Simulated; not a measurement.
# Si: Zn on a Si site

The calculation used an electronic-structure code, DFT PBE, scalar-relativistic, plane waves, PAW. (420 eV cutoff, 2×2×2 k-mesh, Gaussian smearing of 0.01 eV, collinear spin in charge -1 alone)

Host crystal, relaxed:

```xyz
2
Lattice="0.0000 2.7350 2.7350 2.7350 0.0000 2.7350 2.7350 2.7350 0.0000" Properties=species:S:1:pos:R:3 pbc="T T T"
Si    4.1026    4.1026    4.1026
Si    2.7350    2.7350    2.7350
```

Supercell of 54 atoms, rows in host cell vectors: 0 3 0; 0 0 3; 3 0 0. Atoms relax at the host's cell from a start displaced at random by 0.06 Å near the defect, so other minima may exist. The cell is small, so energies carry finite-size errors of tenths of an eV. The host's Kohn–Sham gap is 0.61 eV. Atoms are taken from and returned to the elements' standard states. Charged cells are corrected for image charges with the computed static dielectric tensor (mean 13.0) and aligned with the host's potential at far atoms (alignment terms reach 0.06 eV; the program doubts the alignment in some charges, where it is up to 0.06 eV). No band-filling term is added, and the Fermi level counts from the host's valence band top.

Defect: Zn on a Si site set at (0.750, 0.750, 0.750) of the host cell. Before relaxation its nearest neighbours are 4 Si at 2.37 Å.

| charge | E_f at the valence band top (eV) | over the neutral state (eV) | moment (μB) | largest move (Å) | atoms near the site |
| --- | --- | --- | --- | --- | --- |
| 0 | 1.59 | 0.00 | 0.00 | 0.04 | 1 Si at 2.38 Å, 2 Si at 2.39 Å, 1 Si at 2.41 Å |
| -1 | 1.88 | 0.28 | 0.25 | 0.03 | 2 Si at 2.35 Å, 2 Si at 2.37 Å |
| -2 | 2.63 | 1.04 | 0.00 | 0.04 | 4 Si at 2.33 Å |

Among the charges computed the stable one is 0 at the valence band top, changing to -1 at 0.28 eV. In charge 0, -1 the cell has partly filled bands: a level of the defect may be part filled, the carrier may sit in the host's bands, or levels may cross between the k points, so transitions that involve it are doubtful. Fractional moments come from partly filled bands of the small cell.

Cost: 4 runs of about 25 core-minutes in all, on AMD EPYC 9R45 (Zen 5) (shared hosts).